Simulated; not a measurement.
**Sn: one crystal by all-electron and frozen-core methods**

Aim: solve Sn at one geometry with full-potential LAPW, PAW with frozen cores and all-electron PAW on datasets made for the crystal, and see where they agree.

Method: DFT PBE, scalar-relativistic.

**Experimental background.**

White tin ($\beta$-Sn): measured values

Q: Which phase is meant, and what are its cell and bond lengths?
A: The phase is metallic white tin, tetragonal $I4_1/amd$, which survives metastably at low temperature, where grey tin is stable. Rietveld refinement of the tin in a ball-milled Si-Ni-Sn-Al composite gives $a = 5.8303 \pm 0.0002$ Å and $c = 3.1822 \pm 0.0001$ Å [7, 8]. Scanning 3DXRD on a whisker from a tin coating on copper gives smaller averages, 5.812 and 3.170 Å, which the source warns may not be stress-free [9]; the composite agrees better with the usual 5.83 and 3.18 Å. EXAFS on bulk tin at room temperature finds four neighbours at 3.02 Å and two at 3.18 Å [10]. Thermal expansion up to room temperature lengthens the cell by some tenths of a per cent over a static one, more along $c$ than along $a$.

Q: At what temperature does it become superconducting?
A: Resistance falls sharply to zero at 3.8 K in a film grown by molecular beam epitaxy on an InAlSb buffer [1]. Magnetometry on a $^{119}$Sn foil gives $3.85 \pm 0.05$ K [2]. Both lie slightly above the usual bulk value of 3.7 K.

Q: What is the $^{119}$Sn isomer shift?
A: At room temperature, relative to BaSnO$_3$, it is $2.56 \pm 0.01$ mm/s for $\beta$-Sn in a decomposed Sr-Sn-O sample [3] and $2.56 \pm 0.02$ mm/s for bulk metal [5]. A 30 nm polycrystalline film on SiO$_2$/Si gives $2.64 \pm 0.01$ mm/s relative to SnO$_2$ [4]. The two oxides have nearly the same zero, so the choice of reference does not explain the difference. A value quoted from earlier work is 2.60 mm/s at 4.2 K [3].

Q: How does the Knight shift respond to pressure?
A: NMR on high-purity powder gives the perpendicular component for $^{119}$Sn minus the $^{63}$Cu shift of copper metal. At 4.2 K this difference falls from 0.439% at ambient pressure to 0.342% at 9.33 GPa; at room temperature it falls from 0.463% to 0.363% at 8.89 GPa [11]. The copper shift must be added to obtain that of tin itself.

Q: What is known of its vibrations and its reaction with lithium?
A: The film on InAlSb shows a Raman peak at 125 cm$^{-1}$, assigned to the optical phonon of $\beta$-Sn [1]. In lithium cells at room temperature, the plateau assigned to Li$_2$Sn$_5$ formation lies at 0.64 V against Li/Li$^+$ [6]. Being measured under current during lithiation, it lies below the equilibrium voltage.

Sources

[1] "Controlling structural phases of Sn through lattice engineering" (2024, arXiv:2407.17609)
[2] "The influence of phonon softening on the superconducting critical temperature of Sn nanostructures" (2020, doi:10.1038/s41598-020-62617-4)
[3] "Negative ionic states of tin in the oxide superconductor Sr$_{3-x}$SnO revealed by M\"{o}ssbauer spectroscopy" (2019, arXiv:1911.12934)
[4] "Structural and electronic properties of the pure and stable elemental 3D topological Dirac semimetal $\alpha$-Sn" (2019, arXiv:1912.01470)
[5] "Role of Structure and Composition on the Performances of P-Type Tin Oxide Thin-Film Transistors Processed at Low-Temperatures" (2019, doi:10.3390/nano9030320)
[6] "Structural and Electrochemical Properties of Type VIII Ba8Ga16−δSn30+δ Clathrate (δ ≈ 1) during Lithiation" (2021, doi:10.1021/acsami.1c07240)
[7] "Role of silicon and carbon on the structural and electrochemical properties of Si-Ni$_{3.4}$Sn$_4$-Al-C anodes for Li-ion batteries" (2020, arXiv:2006.12552)
[8] "Impact of Surface Chemistry of Silicon Nanoparticles on the Structural and Electrochemical Properties of Si/Ni3.4Sn4 Com-posite Anode for Li-Ion Batteries" (2021, arXiv:2101.01560)
[9] "Scanning 3DXRD Measurement of Grain Growth, Stress, and Formation of Cu6Sn5 around a Tin Whisker during Heat Treatment" (2019, doi:10.3390/ma12030446)
[10] "Metallic tin quantum sheets confined in graphene toward high-efficiency carbon dioxide electroreduction" (2016, doi:10.1038/ncomms12697)
[11] "Space efficient opposed-anvil high-pressure cell and its application to optical and NMR measurements up to 9 GPa" (2009, arXiv:0910.1767)

This is context; the session makes no direct comparison.

### Step 1. The system as given

Symmetry: I4_1/amd, No. 141, tetragonal system. The conventional cell has a = 5.832 Å, b = 5.832 Å, c = 3.181 Å, α = 90.00°, β = 90.00°, γ = 90.00°. Sn (site symmetry -4m2) has 6 Sn at 3.02 to 3.18 Å as nearest neighbours.

Coordinates:

```xyz
2
Lattice="-2.9158 2.9158 1.5906 2.9158 -2.9158 1.5906 2.9158 2.9158 -1.5906" Properties=species:S:1:pos:R:3 pbc="T T T"
Sn    0.0000    0.0000    0.0000
Sn    0.0000    2.9158    0.7953
```

Structure: COD 1534488, as refined from experiment and not relaxed.

Atoms are numbered in the order of the input: Sn1, Sn2.

### Step 2. Full-potential LAPW

input.yaml

```yaml
crystal:
  lattice:
    - [-2.91585, 2.91585, 1.59065]
    - [2.91585, -2.91585, 1.59065]
    - [2.91585, 2.91585, -1.59065]
  atoms:
    - { symbol: Sn, position: [0.0, 0.0, 0.0] }
    - { symbol: Sn, position: [0.75, 0.25, 0.5] }
kpoints:
  mp_grid: { grid: [15, 15, 10] }
  band_path:
    path:
      - [0.0, 0.0, 0.0]
      - [0.0, 0.0, 0.5]
      - [-0.5, 0.5, 0.5]
      - [0.0, 0.0, 0.0]
      - [0.3243975974, 0.3243975974, -0.3243975974]
      - [-0.3243975974, 0.6756024026, 0.3243975974]
      - [-0.5, 0.5, 0.5]
      - [0.0, 0.0, 0.5]
      - [0.25, 0.25, 0.25]
    npoints: 8
scf:
  occupations: { method: fermi_dirac, width: 0.05 }
hamiltonian:
  xc: pbe
  pseudopotentials: { kind: all_electron, lapw: { basis_error: 0.00025 } }
output:
  forces: true
  stress: true
  eigenvalues: true
  populations: true
  dos: { projected: true, de: 0.2, e_range: [-14, 8] }
```

Standard output:

```text
Warning: crystal.symmetry: narrowed to the stabiliser of the k-point mesh — unitary ops 16 → 4; excluded 12 operations that carry a point of the 15×15×10 mesh (shift [0, 0, 0]) off the mesh (the run samples exactly the mesh kpoints.mp_grid names, as under crystal.symmetry.detect: false, and its converged state has the mesh's symmetry, not the crystal's; ε∞, the Born charges and the force constants of a linear response (`dielectric:` by the response, `phonons.method: dfpt`) are averaged over those of the crystal's operations that the state keeps within a tolerance, where `mesh_tensors`, `unaveraged_element` or `gamma_mean_max_change_ev_ang2` stands beside them; a row that `dielectric.field_direction` solves alone is averaged likewise, with nothing beside; a Γ-centred mesh of equal divisions is mapped onto itself by every operation and keeps the whole group, as does a half-shifted one under kpoints.further_shifts: images)
Sn: projections on atomic orbitals take those of the free atom 1s2 2s2 2p6 3s2 3p6 3d10 4s2 4p6 4d10 5s2 5p2, of charge +0.00 (hamiltonian.pseudopotentials.projection_atoms)
LAPW: plane waves up to 8.039 Å⁻¹, error target 2.5e-4 eV per atom; small_component_spin mean_spin; Sn in spheres of 1.511 Å, 22 of its electrons in bands, Dirac shells []
Engine: dft
Pseudopotentials: kind: all_electron
Pseudopotential: Sn, LAPW, valence charge 22, Koelling and Harmon's equation, gaussian nucleus
Functional definition: PBE
  parameter kappa = 0.804
  parameter beta = 0.06672455060314922
  exchange = pbe_x(kappa = kappa, mu = beta*pi^2/3)
  correlation = pbe_c(beta = beta)
Crystal: 2 atoms, lattice volume = 54.096 Å³
Basis set: ecut = 246.24655073410716 eV, 477 PW (Γ), FFT grids on a1+a2, a2, a3, exchange–correlation at level 2
Bands: 27, of which v1, the nominal top of the filled ones, is band 22 counted from 1 (21 counted from 0)
Symmetry: 4 space group operations
k-points: 608 of 2250
Non-local potential: Sn, projectors of the file, none
Initial density: superposition of atomic densities (chi_scale 0.1, normalization cell)
Initial wavefunctions: plane waves of lowest kinetic energy (no species holds an atomic orbital)
Functional: x = pbe(κ = 0.804, μ = 0.2195149727645171), c = pbe(β = 0.06672455060314922)
iter 1 solved again at ethr=7.92e-5 eV; its pass at ethr=1.00e-1 eV (dr2=3.48e-2 eV) is discarded
SCF iter   1: F=—  HF=-336178.784423 eV  |F-HF|=—  |Δ(HF+E_count)|=         —  Δρ=9.74e-3  dr2=3.50e-2  ethr=7.92e-5  ⟨swp⟩=3.0  Hψ=112739  notcnv=0
preconditioner: auto → Kerker (q_TF=auto, 2.636 Å⁻¹)  [metal: Δε(μ)=0.001 eV  Ē_g=20.852 eV  σ=0.050 eV  W_gap=0.01  n_scr=16 (ndim 8)  ℏωp=26.7 eV  f_vac=0.000  D(μ)=1.00/eV (n_scr^D=4)]
SCF iter   2: F=—  HF=-336178.764637 eV  |F-HF|=—  |Δ(HF+E_count)|=   1.98e-2  Δρ=6.51e-3  dr2=1.83e-2  ethr=7.92e-5  ⟨swp⟩=2.0  Hψ=49321  notcnv=0
SCF iter   3: F=—  HF=-336178.766595 eV  |F-HF|=—  |Δ(HF+E_count)|=   1.96e-3  Δρ=3.54e-3  dr2=6.08e-3  ethr=4.15e-5  ⟨swp⟩=2.0  Hψ=48105  notcnv=0
SCF iter   4: F=—  HF=-336178.767923 eV  |F-HF|=—  |Δ(HF+E_count)|=         —  Δρ=1.24e-3  dr2=9.62e-4  ethr=1.38e-5  ⟨swp⟩=2.0  Hψ=48037  notcnv=0
the basis was enlarged: its passes take 95.4 KiB over the memory plan, 1 of 1 planned eigensolver slots
iter 5 solved again at ethr=9.67e-8 eV; its pass at ethr=2.19e-6 eV (dr2=4.25e-5 eV) is discarded
SCF iter   5: F=—  HF=-336178.768078 eV  |F-HF|=—  |Δ(HF+E_count)|=   1.55e-4  Δρ=2.29e-4  dr2=4.27e-5  ethr=9.67e-8  ⟨swp⟩=2.0  Hψ=81606  notcnv=0
SCF iter   6: F=—  HF=-336178.768085 eV  |F-HF|=—  |Δ(HF+E_count)|=   7.16e-6  Δρ=9.73e-5  dr2=7.91e-6  ethr=9.67e-8  ⟨swp⟩=2.0  Hψ=47998  notcnv=0
SCF iter   7: F=—  HF=-336178.768088 eV  |F-HF|=—  |Δ(HF+E_count)|=   3.19e-6  Δρ=2.34e-5  dr2=4.10e-7  ethr=1.80e-8  ⟨swp⟩=3.0  Hψ=50197  notcnv=0
SCF iter   8: F=-336178.768088 eV  HF=-336178.768088 eV  |F-HF|=7.80e-9  |Δ(HF+E_count)|=   4.65e-8  Δρ=6.33e-6  dr2=1.60e-8  ethr=9.32e-10  ⟨swp⟩=2.0  Hψ=47998  notcnv=0
SCF 1 converged in 8 iterations: F = -336178.768088 eV  dr2 = 1.60e-8
NSCF: frozen V_eff on 65 k-points
SCF converged after 8 iterations
Free energy (F): -336178.768088 eV
Harris-Foulkes:  -336178.768088 eV  (|F-HF|=7.80e-9)
Internal energy: -336178.759861 eV  (E = F + TS)
E sigma→0 (E₀):  -336178.763974 eV
Entropy (-TS):   -0.008228 eV (-4.114 meV/atom)
Fermi energy:    13.753980 eV
--- Per-component energies (eV) ---
  E_band       = -1399.873197
  E_kinetic    = 353568.858452
  E_xc         = -8995.858542
  E_electrostatic = -680751.759771  (all electrons and nuclei)
  E_smearing   = -0.008228  (= −TS)
  E_closure    = 0.000000  (closes the sum)
  E_atoms      = -336171.220692  (free atoms, spherical and without spin; not in F)
  Σ components = -336178.768088   (vs F -336178.768088, Δ=0.00e0)
  Basis errors (estimates in eV, not in F): energy 8.2e-5 per atom: plane waves 7.5e-5 (4.1e-5 summed), levels above the bands 1.5e-59, relativity 6.2e-9, radial functions 7.4e-6, core shells 3.8e-9; eigenvalues (radial functions only) 5.9e-7; not estimated: angular momenta, meshes, grids; target (lapw.basis_error) 2.5e-4; muffin-tin radii Sn 1.511 Å
--- Forces (eV/Å), atoms counted from 1 ---
  atom   1  Sn     0.00169581    -0.00169581     0.00000000
  atom   2  Sn    -0.00169581     0.00169581     0.00000000
  max |Σ_I F_I| component: 0.00e0 eV/Å
--- Stress (GPa, compression-positive) ---
        3.056343      -0.119061       0.048848
       -0.119061       3.056343       0.048848
        0.048848       0.048848       1.900930
  P = ⅓ Tr σ = 2.6712 GPa (26.712 kbar)
--- Band table (eV; the first three rows and the last of 608) ---
  k-point 0: bands = ["-115.6528", "-115.6520", "-71.4452", "-71.4449", "-71.4353", "-71.4345", "-71.4278", "-71.4270", "-7.9208", "-7.8317", "-7.7939", "-7.7765", "-7.6287", "-7.6281", "-7.6177", "-7.6170", "-7.5303", "-7.4193", "2.5905", "10.1412", "11.7662", "11.7663", "16.7198", "20.0054", "20.0057", "20.5971", "20.6985"]
  k-point 1: bands = ["-115.6528", "-115.6520", "-71.4452", "-71.4449", "-71.4351", "-71.4343", "-71.4279", "-71.4272", "-7.9125", "-7.8332", "-7.7870", "-7.7817", "-7.6328", "-7.6234", "-7.6147", "-7.6146", "-7.5353", "-7.4279", "2.6810", "9.3952", "11.8741", "12.3378", "17.1418", "19.1948", "19.5044", "20.5688", "20.6986"]
  k-point 2: bands = ["-115.6527", "-115.6520", "-71.4452", "-71.4450", "-71.4346", "-71.4337", "-71.4285", "-71.4277", "-7.8881", "-7.8368", "-7.7955", "-7.7664", "-7.6457", "-7.6121", "-7.6097", "-7.6054", "-7.5495", "-7.4513", "2.9525", "8.1619", "12.1951", "13.1198", "17.9120", "18.3343", "18.4574", "20.2808", "20.4558"]
  k-point 607: bands = ["-115.6524", "-115.6524", "-71.4450", "-71.4450", "-71.4355", "-71.4355", "-71.4268", "-71.4268", "-7.8455", "-7.8455", "-7.6545", "-7.6545", "-7.6417", "-7.6417", "-7.6224", "-7.6224", "-7.6120", "-7.6120", "6.1695", "6.1695", "8.9701", "8.9701", "18.7805", "18.7805", "23.1107", "23.1107", "26.2064"]
--- Löwdin populations: 2 sites ---
  site symbol       q [e]
     0     Sn     49.9774
     1     Sn     49.9774
  spilling = 0.000451 (of n_electrons = 100.000000)
```

Wall time 99 s (1 thread, shared host).

In short: pressure 2.67 GPa; no gap.

At the corners of the path (eV, zero at the Fermi level):

```
point  band 19  band 20  band 21  band 22  band 23  band 24  band 25
    Γ   -11.16    -3.61    -1.99    -1.99     2.97     6.25     6.25
    X    -8.91    -8.91     0.59     0.59     1.60     1.60     6.01
    M    -7.56    -7.56    -4.83    -4.83     5.02     5.02     9.44
    Γ   -11.16    -3.61    -1.99    -1.99     2.97     6.25     6.25
    Z    -6.50    -5.58    -3.07    -2.95    -2.95     3.12     5.57
   Z0    -6.50    -5.58    -3.07    -2.95    -2.95     3.12     5.57
    M    -7.56    -7.56    -4.83    -4.83     5.02     5.02     9.44
    X    -8.91    -8.91     0.59     0.59     1.60     1.60     6.01
    P    -5.99    -5.99    -3.56    -3.56     3.59     3.59     3.97
```

States per cell in windows of 1 eV (zero at the Fermi level; grid of 0.20 eV, so sharp peaks spill over the borders):

```
from  to  total  Sn 5p  Sn 5s
 -10  -9   0.45   0.16   0.28
  -9  -8   0.60   0.22   0.38
  -8  -7   0.85   0.26   0.59
  -7  -6   0.78   0.22   0.56
  -6  -5   0.58   0.21   0.37
  -5  -4   0.42   0.21   0.21
  -4  -3   0.77   0.62   0.15
  -3  -2   0.92   0.78   0.14
  -2  -1   1.26   1.13   0.11
  -1   0   1.02   0.88   0.12
   0   1   0.98   0.77   0.17
   1   2   0.91   0.69   0.17
   2   3   1.12   0.86   0.18
   3   4   1.27   0.91   0.12
   4   5   1.54   1.12   0.11
```

### Step 3. PAW with frozen cores

input.yaml, as its differences from that of step 2:

```diff
@@ -26,3 +26,3 @@
   xc: pbe
-  pseudopotentials: { kind: all_electron, lapw: { basis_error: 0.00025 } }
+  pseudopotentials: { kind: paw }
 output:
@@ -31,3 +31,5 @@
   eigenvalues: true
+  efg: { contact_densities: true }
   populations: true
+  bader: true
   dos: { projected: true, de: 0.2, e_range: [-14, 8] }
```

Standard output, cut to the lines that bear on the results:

```text
Warning: crystal.symmetry: narrowed to the stabiliser of the k-point mesh — unitary ops 16 → 4; excluded 12 operations that carry a point of the 15×15×10 mesh (shift [0, 0, 0]) off the mesh (the run samples exactly the mesh kpoints.mp_grid names, as under crystal.symmetry.detect: false, [...]
Sn: output.efg is read without spin–orbit coupling, which moves field gradients at and beside such atoms by some per cent and up to a factor of two; PAW files take it under magnetization.noncollinear and magnetization.spin_orbit
[...]
Pseudopotentials: kind: paw
Pseudopotential: Sn, paw, valence charge 14, recommended cutoff 420 eV (normal)
Functional definition: PBE
[...]
Crystal: 2 atoms, lattice volume = 54.096 Å³
Basis set: ecut = 420 eV, 1061 PW (Γ), exchange–correlation on 60×60×60 points (8 copies of the dense FFT grid, shifted against one another)
Bands: 18, of which v1, the nominal top of the filled ones, is band 14 counted from 1 (13 counted from 0)
Symmetry: 4 space group operations
k-points: 608 of 2250
[...]
       -0.119058       3.055908       0.048819
        0.048819       0.048819       1.900357
  P = ⅓ Tr σ = 2.6707 GPa (26.707 kbar)
--- PAW observables at the nuclei: V_zz in 10²¹ V/m², potentials from the cell's mean, atoms counted from 1 ---
  atom   1  Sn V_zz =    +4.562957   η = 0.0876   by run symmetry: allowed
            electrostatic potential = -8174.621497 V   contact ρ = 1236407.519662 e/Å³
  atom   2  Sn V_zz =    +4.562957   η = 0.0876   by run symmetry: allowed
            electrostatic potential = -8174.621497 V   contact ρ = 1236407.519662 e/Å³
--- Band table (eV; the first three rows and the last of 608) ---
  k-point 0: bands = ["-10.8719", "-10.7852", "-10.7449", "-10.7300", "-10.5816", "-10.5808", "-10.5705", "-10.5698", "-10.4811", "-10.3701", "-0.3647", "7.1858", "8.8112", "8.8114", "13.7653", "17.0521", "17.0525", "17.6426"]
[...]
--- Löwdin populations: 2 sites ---
  site symbol       q [e]
     0     Sn     13.9699
     1     Sn     13.9699
  spilling = 0.002152 (of n_electrons = 28.000000)
--- Bader charges: 2 sites ---
  site symbol  charge [e]  shift [e]
     0     Sn      0.0000     0.0000
     1     Sn      0.0000     0.0000
  estimated error of the sums over rays = 1.1e-4 e
```

It took 27 s on 1 thread, shared host.

Result: pressure 2.67 GPa; no gap; Vzz Sn1 4.6 (10²¹ V/m²).

```
atom  Bader charge (e)  basin volume (Å³)
 Sn1             -0.00              27.05
```

### Step 4. All-electron PAW on datasets made for the crystal

input.yaml, as its differences from that of step 3:

```diff
@@ -26,3 +26,3 @@
   xc: pbe
-  pseudopotentials: { kind: paw }
+  pseudopotentials: { kind: all_electron, datasets: crystal }
 output:
@@ -32,4 +32 @@
   efg: { contact_densities: true }
-  populations: true
-  bader: true
-  dos: { projected: true, de: 0.2, e_range: [-14, 8] }
```

Standard output, cut to the lines that bear on the results:

```text
Warning: crystal.symmetry: narrowed to the stabiliser of the k-point mesh — unitary ops 16 → 4; excluded 12 operations that carry a point of the 15×15×10 mesh (shift [0, 0, 0]) off the mesh (the run samples exactly the mesh kpoints.mp_grid names, as under crystal.symmetry.detect: false, [...]
band count auto-derived: 20 (N_el = 28.0; filled up to band 14; 18 by the electrons, moments and atoms)
Sn: output.efg is read without spin–orbit coupling, which moves field gradients at and beside such atoms by some per cent and up to a factor of two; PAW files take it under magnetization.noncollinear and magnetization.spin_orbit
[...]
Pseudopotentials: kind: all_electron
Pseudopotential: Sn, paw, valence charge 14, recommended cutoff 240 eV (normal), Koelling and Harmon's equation, gaussian nucleus
Functional definition: PBE
[...]
Crystal: 2 atoms, lattice volume = 54.096 Å³
Basis set: ecut = 240 eV, 453 PW (Γ), exchange–correlation on 48×48×48 points (8 copies of the dense FFT grid, shifted against one another)
[...]
  The terms above E_closure are by the made datasets' own strengths, without shells solved beside the bands.
--- Forces (eV/Å), atoms counted from 1 ---
  atom   1  Sn     0.00168342    -0.00168342     0.00000000
  atom   2  Sn    -0.00168342     0.00168342     0.00000000
[...]
--- Stress (GPa, compression-positive) ---
        3.057698      -0.119060       0.048811
       -0.119060       3.057698       0.048811
        0.048811       0.048811       1.901894
  P = ⅓ Tr σ = 2.6724 GPa (26.724 kbar)
--- PAW observables at the nuclei: V_zz in 10²¹ V/m², potentials from the cell's mean, atoms counted from 1 ---
  atom   1  Sn V_zz =    +4.602372   η = 0.0869   by run symmetry: allowed
            electrostatic potential = -8174.570494 V   contact ρ = 1236319.611809 e/Å³
  atom   2  Sn V_zz =    +4.602372   η = 0.0869   by run symmetry: allowed
            electrostatic potential = -8174.570494 V   contact ρ = 1236319.611809 e/Å³
--- Band table (eV; the first three rows and the last of 608) ---
  k-point 0: bands = ["-7.9209", "-7.8315", "-7.7939", "-7.7764", "-7.6286", "-7.6280", "-7.6176", "-7.6169", "-7.5303", "-7.4194", "2.5905", "10.1413", "11.7662", "11.7663", "16.7198", "20.0054", "20.0057", "20.5972"]
[...]
```

Wall time 45 s (1 thread, shared host).

Result: pressure 2.67 GPa; no gap; Vzz Sn1 4.6 (10²¹ V/m²).

```
atom  contact density (e/Å³)
 Sn1                 1236320
```

### Step 5. Side by side

```
          method  pressure (GPa)  Vzz Sn1 (10²¹ V/m²)  SCF cycles, all passes
            LAPW            2.67                    –                       8
             PAW            2.67                 4.56                       6
crystal datasets            2.67                 4.60                       8
```

### Step 6. What came out

| quantity | value |
| --- | --- |
| pressure | LAPW 2.67, PAW 2.67, crystal datasets 2.67 GPa |
| gap (LAPW) | none |
| Bader charges (PAW) | Sn1 -0.00 e |

In words: The pressure of 2.7 GPa pushes the cell to expand, with the atoms held in place. Bands cross the Fermi level: the crystal is a metal at this level. Within 0.3 eV of the Fermi level the largest projected share is Sn 5p (84 %). The projection holds only the free atom's occupied shells (Sn 5s, Sn 5p in this range). The field gradient at Sn1, the largest by crystal datasets, is 4.56 by PAW and 4.60 by crystal datasets (10²¹ V/m²), within 5 %. Spin–orbit coupling is left out, which moves gradients at and beside heavy atoms by some per cent and at worst by a factor of two. PAW lies less than 0.01 GPa from LAPW in pressure. LAPW took about 4 times as long as PAW (99 s against 27 s, on a shared host and with the outputs that each input asks for). The k mesh doesn't keep the crystal's whole symmetry, which leaves small spurious terms.
